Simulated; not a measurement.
Calculated coordination and Ti-47 quadrupole coupling for Ti₃O₅

Cell: a Materials Project structure (computed, not necessarily an observed phase), taken as it stands.

Space group C2/m (No. 12); a = 9.7262, b = 3.8370, c = 9.3142 Å, β = 91.16°.

```
site  Wyckoff  site symmetry       x       y       z
 Ti1       4i              m  0.9437  0.0000  0.6391
 Ti3       4i              m  0.8694  0.0000  0.9555
 Ti5       4i              m  0.2208  0.0000  0.7368
  O7       4i              m  0.5874  0.0000  0.3405
  O9       4i              m  0.6736  0.0000  0.0551
 O11       4i              m  0.8707  0.0000  0.4426
 O13       4i              m  0.2418  0.0000  0.2436
 O15       4i              m  0.0430  0.0000  0.8465
```

One atom of each set is listed; the run and its k-mesh use a cell of 16 atoms with edges of 5.23, 5.23, 9.31 Å.

Level of theory: DFT, PBE, plane waves and PAW (field gradients read without the response of the frozen cores, which leaves them typically 4 to 6 % off), scalar-relativistic, 420 eV cutoff, Γ-centred 9×9×4 k-points, Fermi–Dirac smearing 0.05 eV.

Q(Ti-47) = 302.0 mb.

(1) Rank these Ti sites by |C_Q|, smallest first.
A. Ti5: 6 O at 1.88–2.17 Å
B. Ti3: 6 O at 1.97–2.14 Å
C. Ti1: 6 O at 1.95–2.14 Å

Results:

(1) A (2.20 MHz, η = 0.81), B (5.03 MHz, η = 0.65), C (16.3 MHz, η = 0.20).

The run finds no gap above 0.1 eV (a metal, or nearly one), so the gradients can move by 10 % or more with the k-mesh. Semilocal functionals can leave a metal where correlation in the d or f shell opens a gap in the real compound, and that would change the values at and beside Ti.

The run behind this (16 atoms in its input) needed 30 s of wall time on one thread of AMD EPYC 9R45 (Zen 5), with a peak memory of 1.1 GiB. Launch command: `dft run input.yaml --threads 1 --pin off --max-ram 3072MiB --backend cpu --events-out ev --progress --plain --runs-dir out`. The host was shared with other jobs. The program was a development build.
